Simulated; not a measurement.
# CuO (Tenorite) (Cc): further runs

The runs below take CuO (Tenorite) through single point, equation of state, with LDA.

All numbers are computed with an electronic-structure code; they aren't measurements. Logs are shortened: lines on timing, memory, paths and dates and some standing lists are left out, and cuts for length are marked.

## (1) The structure

The structure is monoclinic, space group Cc (No. 9). Conventional cell: a = 4.689 Å, b = 3.427 Å, c = 5.132 Å, α = 90.00°, β = 99.65°, γ = 90.00°. Cu (site symmetry 1) has 4 O at 1.91 to 2.02 Å as nearest neighbours. O (site symmetry 1) is surrounded by 4 Cu at 1.91 to 2.02 Å.

## (2) Single point, LDA, 9.55 Å³/atom (volume scaled by 0.94)

Input file input.yaml:

```yaml
crystal:
  lattice:
    - [2.2967865698, -1.6784228387, 0.0]
    - [2.2967865698, 1.6784228387, 0.0]
    - [-0.8429870921, 0.0, 4.9561536082]
  atoms:
    - { symbol: Cu, position: [0.4968, 0.0032, 0.5] }
    - { symbol: Cu, position: [0.0032, 0.4968, 0.0] }
    - { symbol: O, position: [0.4056, 0.5714, 0.7537] }
    - { symbol: O, position: [0.5714, 0.4056, 0.2537] }
kpoints:
  mp_grid: { grid: [10, 10, 5] }
scf:
  occupations: { method: fermi_dirac, width: 0.05 }
hamiltonian:
  xc: lda
  pseudopotentials: { kind: all_electron, lapw: { basis_error: 0.002 } }
output:
  forces: true
  stress: true
  eigenvalues: true
```

Potentials or basis: all-electron LAPW, scalar-relativistic.

Command:

```console
$ dft run input.yaml --threads 2 --pin off --max-ram 6144MiB --backend cpu --events-out ev --progress --plain --runs-dir out
```

The program printed:

```text
Warning: RAYON_NUM_THREADS=2 ignored (pool sized by the plan → 2); use --threads N
LAPW: plane waves up to 10.813 Å⁻¹, error target 2.0e-3 eV per atom; small_component_spin mean_spin; O in spheres of 0.834 Å, 8 of its electrons in bands, Dirac shells []; Cu in spheres of 1.035 Å, 19 of its electrons in bands, Dirac shells [] (how accurate: hamiltonian.pseudopotentials.lapw.basis_error, Limitations)
Engine: dft, x86_64-unknown-linux-gnu
Pseudopotentials: kind: all_electron
Pseudopotential: Cu, LAPW, valence charge 19, lapw/all_electron/scalar/gaussian/Cu, Koelling and Harmon's equation, gaussian nucleus
Pseudopotential: O, LAPW, valence charge 8, lapw/all_electron/scalar/gaussian/O, Koelling and Harmon's equation, gaussian nucleus
Functional definition: SPW92
  exchange = slater_x
  correlation = pw_c
Crystal: 4 atoms, lattice volume = 38.212 Å³
Basis set: ecut = 445.4384353378208 eV, 817 PW (Γ), exchange–correlation at level 2
Bands: 33, of which v1, the nominal top of the filled ones, is band 27 counted from 1 (26 counted from 0)
Symmetry: 2 space group operations
Space group: Cc (ITA 9), of the structure as read, at distance tolerance 3.4e-5 Å
k-points: 141 of 500 (time reversal used)
Non-local potential: Cu, projectors of the file, none
Non-local potential: O, projectors of the file, none
Initial density: superposition of atomic densities (chi_scale 0.1, normalization cell, long waves kept (reshape's long-wave potential 0.00 eV rms))
Initial wavefunctions: plane waves of lowest kinetic energy (no species holds an atomic orbital)
Functional: x = slater, c = lda
iter 1 solved again at ethr=2.19e-2 eV; its pass at ethr=1.00e-1 eV (dr2=1.18e1 eV) is discarded
SCF iter   1: F=—  HF=-94005.512054 eV  |F-HF|=—  |Δ(HF+E_count)|=         —  Δρ=1.70e-1  dr2=1.19e1  ethr=2.19e-2  ⟨swp⟩=2.0  Hψ=30393  notcnv=0
preconditioner: auto → Kerker (q_TF=auto, 2.890 Å⁻¹)  [metal: Δε(μ)=0.002 eV  Ē_g=12.328 eV  σ=0.050 eV  W_gap=0.01  n_scr=20 (ndim 8)  ℏωp=35.0 eV  f_vac=0.000  D(μ)=3.62/eV (n_scr^D=42)]
SCF iter   2: F=—  HF=-94005.634392 eV  |F-HF|=—  |Δ(HF+E_count)|=   1.22e-1  Δρ=8.84e-2  dr2=2.37e0  ethr=2.19e-2  ⟨swp⟩=2.9  Hψ=14255  notcnv=0
SCF iter   3: F=—  HF=-93999.798051 eV  |F-HF|=—  |Δ(HF+E_count)|=    5.84e0  Δρ=3.57e-2  dr2=6.15e-1  ethr=4.39e-3  ⟨swp⟩=3.0  Hψ=15296  notcnv=0
SCF iter   4: F=—  HF=-93999.610233 eV  |F-HF|=—  |Δ(HF+E_count)|=         —  Δρ=1.61e-2  dr2=1.31e-1  ethr=1.14e-3  ⟨swp⟩=2.0  Hψ=14241  notcnv=0
the basis was enlarged: its passes take 336.4 KiB over the memory plan, 2 of 2 planned eigensolver slots
iter 5 solved again at ethr=8.89e-6 eV; its pass at ethr=2.42e-4 eV (dr2=4.80e-3 eV) is discarded
SCF iter   5: F=—  HF=-93999.574542 eV  |F-HF|=—  |Δ(HF+E_count)|=   3.57e-2  Δρ=4.34e-3  dr2=4.80e-3  ethr=8.89e-6  ⟨swp⟩=2.0  Hψ=23772  notcnv=0
SCF iter   6: F=—  HF=-93999.571232 eV  |F-HF|=—  |Δ(HF+E_count)|=   3.31e-3  Δρ=1.39e-3  dr2=4.53e-4  ethr=8.88e-6  ⟨swp⟩=2.0  Hψ=13479  notcnv=0
SCF iter   7: F=—  HF=-93999.571119 eV  |F-HF|=—  |Δ(HF+E_count)|=   1.13e-4  Δρ=4.27e-4  dr2=8.62e-5  ethr=8.40e-7  ⟨swp⟩=2.0  Hψ=13479  notcnv=0
SCF iter   8: F=—  HF=-93999.571097 eV  |F-HF|=—  |Δ(HF+E_count)|=   2.20e-5  Δρ=1.31e-4  dr2=6.67e-6  ethr=1.60e-7  ⟨swp⟩=2.0  Hψ=13481  notcnv=0
SCF iter   9: F=—  HF=-93999.571095 eV  |F-HF|=—  |Δ(HF+E_count)|=   2.62e-6  Δρ=5.00e-5  dr2=1.04e-6  ethr=1.23e-8  ⟨swp⟩=2.0  Hψ=13479  notcnv=0
SCF iter  10: F=-93999.571094 eV  HF=-93999.571094 eV  |F-HF|=4.67e-8  |Δ(HF+E_count)|=   3.47e-7  Δρ=1.03e-5  dr2=3.49e-8  ethr=1.93e-9  ⟨swp⟩=2.0  Hψ=13479  notcnv=0
SCF 1 converged in 10 iterations: F = -93999.571094 eV  dr2 = 3.49e-8
SCF converged after 10 iterations
Free energy (F): -93999.571094 eV
Harris-Foulkes:  -93999.571094 eV  (|F-HF|=4.67e-8)
Internal energy: -93999.552851 eV  (E = F + TS)
E sigma→0 (E₀):  -93999.561972 eV
Entropy (-TS):   -0.018244 eV (-4.561 meV/atom)
Fermi energy:    12.953042 eV
--- Per-component energies (eV) ---
  E_band       = -2783.595607
  E_kinetic    = 95495.290108
  E_xc         = -3978.266120
  E_electrostatic = -185516.576838  (all electrons and nuclei)
  E_smearing   = -0.018244  (= −TS)
  E_closure    = 0.000000  (closes the sum)
  E_atoms      = -93976.276714  (free atoms, spherical and without spin; not in F)
  Σ components = -93999.571094   (vs F -93999.571094, Δ=0.00e0)
  Basis errors (estimates in eV, not in F): energy 8.5e-4 per atom: plane waves 7.9e-4 (4.7e-4 summed), levels above the bands 1.4e-110, relativity 1.0e-8, radial functions 6.1e-5, core shells 2.3e-8; eigenvalues (radial functions only) 1.4e-5; not estimated: angular momenta, meshes, grids; target (lapw.basis_error) 2.0e-3; muffin-tin radii O 0.834 Å, Cu 1.035 Å
--- Forces (eV/Å), atoms counted from 1 ---
  atom   1  Cu    -0.71974081    -0.40491023     0.28100059
  atom   2  Cu    -0.71974081     0.40491023     0.28100059
  atom   3  O      0.71974346    -0.31314898    -0.28099627
  atom   4  O      0.71974346     0.31314898    -0.28099627
  max |Σ_I F_I| component: 8.64e-6 eV/Å
--- Stress (GPa, compression-positive) ---
        1.874874      -0.000000      -2.094530
       -0.000000       3.213056      -0.000000
       -2.094530      -0.000000       1.670599
  P = ⅓ Tr σ = 2.2528 GPa (22.528 kbar)
--- Band table (eV; the first three rows and the last of 141) ---
  k-point 0: bands = ["-489.9566", "-489.9566", "-98.9961", "-98.9951", "-56.9658", "-56.9654", "-56.9381", "-56.9253", "-56.5578", "-56.5571", "-7.3254", "-5.7538", "4.0791", "6.8721", "7.2595", "9.2107", "9.3291", "9.4066", "9.5663", "9.9247", "10.0090", "10.1821", "10.4058", "10.5368", "10.6224", "11.1876", "13.1830", "13.9307", "14.8659", "18.9397", "21.3340", "26.3293", "28.7836"]
  k-point 1: bands = ["-489.9566", "-489.9566", "-98.9960", "-98.9952", "-56.9657", "-56.9654", "-56.9369", "-56.9266", "-56.5577", "-56.5572", "-7.2018", "-5.9401", "4.4968", "6.9644", "7.2844", "8.5609", "8.9671", "9.0573", "9.6879", "9.8444", "10.2027", "10.2544", "10.4744", "10.6842", "10.9445", "11.0736", "13.1326", "13.7672", "15.3948", "18.4768", "22.0963", "26.3647", "28.2529"]
  k-point 2: bands = ["-489.9566", "-489.9566", "-98.9958", "-98.9955", "-56.9656", "-56.9655", "-56.9337", "-56.9298", "-56.5576", "-56.5573", "-6.8578", "-6.3816", "5.6019", "6.9837", "7.2038", "7.4969", "8.5244", "8.5671", "9.8554", "9.9443", "10.2972", "10.3551", "10.4435", "10.6777", "11.2131", "11.3458", "13.0845", "13.3731", "16.4862", "17.5737", "23.7579", "25.6654", "27.2387"]
  k-point 140: bands = ["-489.9566", "-489.9566", "-98.9937", "-98.9935", "-56.9847", "-56.9830", "-56.9313", "-56.9289", "-56.5692", "-56.5680", "-5.6743", "-5.5627", "5.4874", "6.0324", "6.7443", "6.8337", "7.2974", "7.7046", "9.8072", "10.1384", "10.5216", "10.5481", "11.0566", "11.0711", "11.5007", "11.6219", "12.2369", "12.9260", "17.3835", "18.6112", "21.7260", "22.5099", "25.8627"]
```

Run time: 83 s. Hardware: 2 threads of AMD EPYC 7R43 (Zen 3), shared host; peak memory 0.8 GiB.

What came out:

```
Free energy            : -93999.5711 eV
Pressure               : 2.3 GPa
Largest force          : 0.872 eV/Å
Band gap on the k mesh : none (metal or under the smearing width)
```

Caveat: the run has no spin polarisation; semilocal functionals often make such compounds metallic where correlation or magnetic order opens a gap, which also shifts bond lengths.

## (3) Single point, LDA, 9.76 Å³/atom (volume scaled by 0.96)

Edit input.yaml of step 2 so:

```diff
@@ -2,5 +2,5 @@
   lattice:
-    - [2.2967865698, -1.6784228387, 0.0]
-    - [2.2967865698, 1.6784228387, 0.0]
-    - [-0.8429870921, 0.0, 4.9561536082]
+    - [2.312961656, -1.6902431073, 0.0]
+    - [2.312961656, 1.6902431073, 0.0]
+    - [-0.8489238166, 0.0, 4.9910572484]
   atoms:
```

Potentials or basis: all-electron LAPW, scalar-relativistic.

Command:

```console
$ dft run input.yaml --threads 2 --pin off --max-ram 6144MiB --backend cpu --events-out ev --progress --plain --runs-dir out
```

Run time: 83 s. Hardware: 2 threads of AMD EPYC 7R43 (Zen 3), shared host; peak memory 0.73 GiB.

The run converged. Its results:

| Property | Result |
| --- | --- |
| Free energy | -93999.5712 eV |
| Pressure | -2.1 GPa |
| Largest force | 0.811 eV/Å |
| Band gap on the k mesh | none (metal or under the smearing width) |

Caveat: the run has no spin polarisation; semilocal functionals often make such compounds metallic where correlation or magnetic order opens a gap, which also shifts bond lengths.

## (4) Single point, LDA, 9.96 Å³/atom (volume scaled by 0.98)

Edit input.yaml of step 3 so:

```diff
@@ -2,5 +2,5 @@
   lattice:
-    - [2.312961656, -1.6902431073, 0.0]
-    - [2.312961656, 1.6902431073, 0.0]
-    - [-0.8489238166, 0.0, 4.9910572484]
+    - [2.3289136198, -1.7019003246, 0.0]
+    - [2.3289136198, 1.7019003246, 0.0]
+    - [-0.8547786486, 0.0, 5.0254794206]
   atoms:
```

Command:

```console
$ dft run input.yaml --threads 2 --pin off --max-ram 6144MiB --backend cpu --events-out ev --progress --plain --runs-dir out
```

Wall time 81 s (2 threads of AMD EPYC 7R43 (Zen 3), shared host); peak memory 0.74 GiB.

Results (log left out):

```
Free energy            : -93999.5505 eV
Pressure               : -6.0 GPa
Largest force          : 0.797 eV/Å
Band gap on the k mesh : none (metal or under the smearing width)
```

Caveat: the run has no spin polarisation; semilocal functionals often make such compounds metallic where correlation or magnetic order opens a gap, which also shifts bond lengths.

## (5) Single point, LDA, 10.16 Å³/atom

Edit input.yaml of step 4 so:

```diff
@@ -2,5 +2,5 @@
   lattice:
-    - [2.3289136198, -1.7019003246, 0.0]
-    - [2.3289136198, 1.7019003246, 0.0]
-    - [-0.8547786486, 0.0, 5.0254794206]
+    - [2.34465, -1.7134, 0.0]
+    - [2.34465, 1.7134, 0.0]
+    - [-0.8605543552, 0.0, 5.0594363927]
   atoms:
```

Command:

```console
$ dft run input.yaml --threads 2 --pin off --max-ram 6144MiB --backend cpu --events-out ev --progress --plain --runs-dir out
```

Wall time 1.7 min (2 threads of AMD EPYC 7R43 (Zen 3), shared host); peak memory 0.74 GiB.

The run converged. Its results:

* Free energy: -93999.5112 eV
* Pressure: -9.4 GPa
* Largest force: 0.792 eV/Å
* Band gap on the k mesh: none (metal or under the smearing width)

Caveat: the run has no spin polarisation; semilocal functionals often make such compounds metallic where correlation or magnetic order opens a gap, which also shifts bond lengths.

## (6) Single point, LDA, 10.37 Å³/atom (volume scaled by 1.02)

Edit input.yaml of step 5 so:

```diff
@@ -2,5 +2,5 @@
   lattice:
-    - [2.34465, -1.7134, 0.0]
-    - [2.34465, 1.7134, 0.0]
-    - [-0.8605543552, 0.0, 5.0594363927]
+    - [2.360177936, -1.7247473506, 0.0]
+    - [2.360177936, 1.7247473506, 0.0]
+    - [-0.8662535568, 0.0, 5.0929435705]
   atoms:
```

Potentials or basis: all-electron LAPW, scalar-relativistic.

Command:

```console
$ dft run input.yaml --threads 2 --pin off --max-ram 6144MiB --backend cpu --events-out ev --progress --plain --runs-dir out
```

Wall time 100 s (2 threads of AMD EPYC 7R43 (Zen 3), shared host); peak memory 0.71 GiB.

Results (log left out):

* Free energy: -93999.4555 eV
* Pressure: -12.5 GPa
* Largest force: 0.793 eV/Å
* Band gap on the k mesh: none (metal or under the smearing width)

Caveat: the run has no spin polarisation; semilocal functionals often make such compounds metallic where correlation or magnetic order opens a gap, which also shifts bond lengths.

## (7) Single point, LDA, 10.57 Å³/atom (volume scaled by 1.04)

Edit input.yaml of step 6 so:

```diff
@@ -2,5 +2,5 @@
   lattice:
-    - [2.360177936, -1.7247473506, 0.0]
-    - [2.360177936, 1.7247473506, 0.0]
-    - [-0.8662535568, 0.0, 5.0929435705]
+    - [2.3755041962, -1.7359473225, 0.0]
+    - [2.3755041962, 1.7359473225, 0.0]
+    - [-0.8718787375, 0.0, 5.1260155593]
   atoms:
```

Command:

```console
$ dft run input.yaml --threads 2 --pin off --max-ram 6144MiB --backend cpu --events-out ev --progress --plain --runs-dir out
```

Run time: 1.8 min. Hardware: 2 threads of AMD EPYC 7R43 (Zen 3), shared host; peak memory 0.74 GiB.

Results (log left out):

* Free energy: -93999.3852 eV
* Pressure: -15.2 GPa
* Largest force: 0.799 eV/Å
* Band gap on the k mesh: none (metal or under the smearing width)

Caveat: the run has no spin polarisation; semilocal functionals often make such compounds metallic where correlation or magnetic order opens a gap, which also shifts bond lengths.

## (8) Single point, LDA, 10.77 Å³/atom (volume scaled by 1.06)

Edit input.yaml of step 7 so:

```diff
@@ -2,5 +2,5 @@
   lattice:
-    - [2.3755041962, -1.7359473225, 0.0]
-    - [2.3755041962, 1.7359473225, 0.0]
-    - [-0.8718787375, 0.0, 5.1260155593]
+    - [2.3906352041, -1.7470046099, 0.0]
+    - [2.3906352041, 1.7470046099, 0.0]
+    - [-0.877432255, 0.0, 5.1586662202]
   atoms:
```

Command:

```console
$ dft run input.yaml --threads 2 --pin off --max-ram 6144MiB --backend cpu --events-out ev --progress --plain --runs-dir out
```

It took 2 min on 2 threads of AMD EPYC 7R43 (Zen 3), shared host; peak memory 0.75 GiB.

Results (log left out):

| Property | Result |
| --- | --- |
| Free energy | -93999.3019 eV |
| Pressure | -17.6 GPa |
| Largest force | 0.809 eV/Å |
| Band gap on the k mesh | none (metal or under the smearing width) |

Caveat: the run has no spin polarisation; semilocal functionals often make such compounds metallic where correlation or magnetic order opens a gap, which also shifts bond lengths.

## (9) Equation of state, LDA

Potentials or basis: all-electron LAPW, scalar-relativistic.

No new run: the results of the series are fitted here.

What came out:

- Equilibrium volume: 9.65 Å³/atom
- Bulk modulus at fixed shape and positions: 207 GPa
- Pressure derivative of the bulk modulus: 4.7

Energy against volume, from the lowest point:
| volume (Å³/atom) | energy (meV/atom) |
| --- | --- |
| 9.553 | 0.03 |
| 9.756 | 0.00 |
| 9.959 | 5.19 |
| 10.163 | 15.01 |
| 10.366 | 28.94 |
| 10.569 | 46.52 |
| 10.772 | 67.32 |

Caveat: the cell was scaled at fixed shape and fractional positions, which overstates the stiffness of a crystal with free parameters, most of all of layers and chains; the run has no spin polarisation.
